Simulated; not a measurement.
Space group I4/mcm (No. 140). a = 6.696 Å, b = 6.696 Å, c = 5.805 Å, α = 90.00°, β = 90.00°, γ = 90.00°
| atom | site | symmetry | x | y | z |
| --- | --- | --- | --- | --- | --- |
| Ti | 4a | 422 | 0.0000 | 0.0000 | 0.2500 |
| Sb | 8h | m.2m | 0.1518 | 0.6518 | 0.0000 |

Equation of state of this TiSb$_{2}$ structure (not necessarily the ground state), with shape and atoms relaxed at each volume where symmetry leaves them free. It has no gap at any of these volumes. Level of theory: DFT r2SCAN, scalar-relativistic, plane waves, PAW.

Cutoff 500 eV; k points 8×8×8 on the computed 6-atom cell (Γ-centred); Gaussian smearing, width 0.10 eV; no spin polarisation.

```json
{"V (Å³/atom)": "20.385", "E − E(largest V) (meV/atom)": "4.89", "P (GPa)": "6.62"}
{"V (Å³/atom)": "21.036", "E − E(largest V) (meV/atom)": "-14.48", "P (GPa)": "3.04"}
{"V (Å³/atom)": "21.686", "E − E(largest V) (meV/atom)": "-20.45", "P (GPa)": "-0.01"}
{"V (Å³/atom)": "22.337", "E − E(largest V) (meV/atom)": "-15.05", "P (GPa)": "-2.58"}
{"V (Å³/atom)": "22.988", "E − E(largest V) (meV/atom)": "0.00", "P (GPa)": "-4.76"}
```

Task: Fit a third-order Birch–Murnaghan equation to E(V).

Result: V0 = 21.69 Å³/atom, B0 = 93 GPa, B0' = 4.5.

Spin-orbit coupling is left out, which matters for the bands of heavy elements.

Wall-clock times with 6 atoms in the input, where recorded: r2SCAN cell relaxation, 1.7 min on one thread of Intel Xeon 6975P-C (Granite Rapids); r2SCAN fixed-volume relaxation (4 runs), 2.9 to 3.2 min each on one thread of Arm Neoverse V2. Each time covers all that its run computed. The hosts were shared, and the program was a development build.
